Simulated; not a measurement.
## Field gradients of Ge2Pt from run to run

Cell of run 1: a COD entry, ions relaxed with PBE at fixed cell.

```cif
data_Ge2Pt
_symmetry_space_group_name_H-M 'Pnnm'
_symmetry_Int_Tables_number 58
_cell_length_a 5.7790
_cell_length_b 6.1970
_cell_length_c 2.9140
_cell_angle_alpha 90.000
_cell_angle_beta 90.000
_cell_angle_gamma 90.000
loop_
_atom_site_label
_atom_site_type_symbol
_atom_site_symmetry_multiplicity
_atom_site_Wyckoff_symbol
_atom_site_fract_x
_atom_site_fract_y
_atom_site_fract_z
Ge Ge 4 g 0.1657 0.6281 0.0000
Pt Pt 2 a 0.0000 0.0000 0.0000
```

One atom of each set is listed.

All runs are DFT with the program (plane waves and PAW, scalar-relativistic unless spin–orbit coupling is named, Γ-centred meshes, Fermi–Dirac smearing where given) in this cell.

Run 1: PBE, atoms relaxed; 420 eV, 8×8×16 k-points, smearing 0.05 eV.
Run 2: r2SCAN, at the relaxed atoms; 500 eV, 8×8×16 k-points, smearing 0.05 eV.
Run 3: PBE with spin–orbit coupling, at the relaxed atoms; 420 eV, 8×8×16 k-points, smearing 0.05 eV.
Run 4: LDA, at the relaxed atoms; 420 eV, 8×8×16 k-points, smearing 0.05 eV.
Run 5: PBEsol, at the relaxed atoms; 420 eV, 8×8×16 k-points, smearing 0.05 eV.

| run | Ge V_zz (η) | Pt V_zz (η) |
| --- | --- | --- |
| 1 | 9.64 (0.61) | 15.15 (0.42) |
| 2 | ? | ? |
| 3 | 9.58 (0.60) | 16.49 (0.38) |
| 4 | 9.57 (0.64) | 14.84 (0.44) |
| 5 | 9.55 (0.63) | 15.06 (0.43) |

V_zz in 10²¹ V/m².

(1) Estimate the row of run 2.

Results:

(1) Ge: 10.36 (0.55); Pt: 18.00 (0.35). It lies nearest to run 3, from whose tensors on these sites it differs by 1.51 at most (largest principal value of the difference, on Pt). Taken one at a time, the functional (between the two that differ most) moves the tensors on these sites by up to 3.16 (largest principal value of the change, on Pt), spin–orbit coupling by 1.35 (Pt).

With these PAW files V_zz is typically within 2 to 3 % of all-electron values, but misses above 10 % occur on Pt. In runs 1, 2, 3, 4, 5 there is no gap above 0.1 eV, so the gradients can move by 10 % or more with the k-mesh. The cell isn't the equilibrium one in runs 1, 3 (calculated pressure 6, 6 GPa), and the entry's cell may itself be off.

Time and hardware: 5 timed runs behind this (inputs of 6 atoms) took 24 s to 3.5 min of wall time each (median 51 s), on one thread of AMD EPYC 9R45 (Zen 5). Launch command: `dft run input.yaml --threads 1 --pin off --max-ram 3072MiB --backend cpu --events-out ev --progress --plain --runs-dir out`. The hosts were shared with other jobs. The program was a development build.
